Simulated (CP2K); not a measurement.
Write the native input for CP2K 2026.2 that does the following.

```yaml
Task: single point
Functional: BEEF-vdW
Potentials_or_basis: POTENTIAL_UZH Bi GTH-PBE-q5, Sc GTH-PBE-q11; TZVP-MOLOPT-PBE-GTH basis
Density_cutoff: 9184 eV
k_mesh: 8 × 8 × 8
Occupations: fermi-dirac, width 0.05 eV
Spin: no spin polarisation
SCF_solver: diagonalisation with k points
Quickstep_method: GPW
EPS_DEFAULT: 1.0E-10
EPS_SCF: 1.0E-6
MAX_SCF: 100
SCF_GUESS: ATOMIC
k_points_reduced_by_the_point_group: yes
Mesh_centred_on_Gamma: yes
CHOLESKY: OFF
EPS_EIGVAL: 1.0E-7
MIXING_METHOD: BROYDEN_MIXING
MIXING_ALPHA: 0.4
NBUFFER: 8
NGRIDS: 5
Basis_sets: Bi TZVP-MOLOPT-PBE-GTH-q5, Sc TZVP-MOLOPT-PBE-GTH-q11
Potentials: Bi GTH-PBE-q5 of POTENTIAL_UZH, Sc GTH-PBE-q11 of POTENTIAL_UZH
ADDED_MOS: "[13]"
REL_CUTOFF_Ry: 60 Ry
MIXING_BETA_1/bohr: 1.5 1/bohr
CUTOFF_of_the_grids: 675 Ry
Cutoff_of_the_non-local_correlation_Ry: 300
```

ScBi:

```
Bi Sc
1.0
     4.25975    0.00000    0.00000
     2.12987    3.68905    0.00000
     2.12987    1.22968    3.47807
Bi Sc
1 1
Direct
  0.00000 0.00000 0.00000
  0.50000 0.50000 0.50000
```

The cell comes from a database or a generator and needn't be the stable form of this composition.

One way to write it, as run:

scbi_scf.inp

```
&GLOBAL
  PROJECT scbi_scf
  RUN_TYPE ENERGY_FORCE
  PRINT_LEVEL LOW
&END GLOBAL
&FORCE_EVAL
  METHOD QS
  STRESS_TENSOR ANALYTICAL
  &DFT
    BASIS_SET_FILE_NAME BASIS_MOLOPT_UZH
    POTENTIAL_FILE_NAME POTENTIAL_UZH
    &MGRID
      CUTOFF 675
      REL_CUTOFF 60
      NGRIDS 5
    &END MGRID
    &QS
      METHOD GPW
      EPS_DEFAULT 1.0E-10
    &END QS
    &KPOINTS
      SCHEME MONKHORST-PACK 8 8 8
      GAMMA_CENTERED T
      SYMMETRY T
      SYMMETRY_BACKEND SPGLIB
    &END KPOINTS
    &SCF
      SCF_GUESS ATOMIC
      EPS_SCF 1.0E-6
      MAX_SCF 100
      ADDED_MOS 13
      CHOLESKY OFF
      EPS_EIGVAL 1.0E-7
      &DIAGONALIZATION ON
        ALGORITHM STANDARD
      &END DIAGONALIZATION
      &MIXING ON
        METHOD BROYDEN_MIXING
        ALPHA 0.4
        BETA 1.5
        NBUFFER 8
      &END MIXING
      &SMEAR ON
        METHOD FERMI_DIRAC
        ELECTRONIC_TEMPERATURE [K] 580.226
      &END SMEAR
    &END SCF
    &XC
      &XC_FUNCTIONAL BEEFVDW
      &END XC_FUNCTIONAL
      &VDW_POTENTIAL
        POTENTIAL_TYPE NON_LOCAL
        &NON_LOCAL
          TYPE LMKLL
          KERNEL_FILE_NAME vdW_kernel_table.dat
          CUTOFF 300
        &END NON_LOCAL
      &END VDW_POTENTIAL
    &END XC
    &PRINT
      &KPOINTS ON
      &END KPOINTS
      &MULLIKEN ON
      &END MULLIKEN
      &MO ON
        ENERGIES T
        OCCUPATION_NUMBERS T
        &EACH
          QS_SCF 0
        &END EACH
        ADD_LAST NUMERIC
      &END MO
      &E_DENSITY_CUBE ON
        STRIDE 1
      &END E_DENSITY_CUBE
      &V_HARTREE_CUBE ON
        STRIDE 1
      &END V_HARTREE_CUBE
      &ELF_CUBE ON
        STRIDE 1
      &END ELF_CUBE
    &END PRINT
  &END DFT
  &SUBSYS
    &CELL
      A 4.2597488780 0.0000000000 0.0000000000
      B 2.1298744390 3.6890507421 0.0000000000
      C 2.1298744390 1.2296835807 3.4780703945
      PERIODIC XYZ
    &END CELL
    &COORD
      SCALED
      Bi  0.0000000000 0.0000000000 0.0000000000
      Sc  0.5000000000 0.5000000000 0.5000000000
    &END COORD
    &KIND Bi
      BASIS_SET TZVP-MOLOPT-PBE-GTH-q5
      POTENTIAL GTH-PBE-q5
    &END KIND
    &KIND Sc
      BASIS_SET TZVP-MOLOPT-PBE-GTH-q11
      POTENTIAL GTH-PBE-q11
    &END KIND
    &PRINT
      &ATOMIC_COORDINATES ON
      &END ATOMIC_COORDINATES
      &CELL ON
      &END CELL
    &END PRINT
  &END SUBSYS
  &PRINT
    &FORCES ON
    &END FORCES
    &STRESS_TENSOR ON
    &END STRESS_TENSOR
  &END PRINT
&END FORCE_EVAL
```

Potentials or basis: POTENTIAL_UZH Bi GTH-PBE-q5, Sc GTH-PBE-q11; TZVP-MOLOPT-PBE-GTH basis.

Command:

```console
$ OMP_NUM_THREADS=1 cp2k.psmp -i scbi_scf.inp -o scbi_scf.out
```

It gave:

- Pressure: 1.1 GPa
- Band gap on the k mesh: none (metal or under the smearing width)
- Mulliken charges: Bi -0.63; Sc +0.63 e

Caveat: Mulliken charges move with the basis; the potentials were made for another functional, which shifts forces and pressure; spin-orbit coupling is left out, which moves the levels of the heavy elements; the basis of atomic orbitals isn't converged, which shifts pressures, moduli and gaps.

It took 81 s on 1 thread of Arm Neoverse V1, with other jobs on the host, peak memory 0.54 GiB.
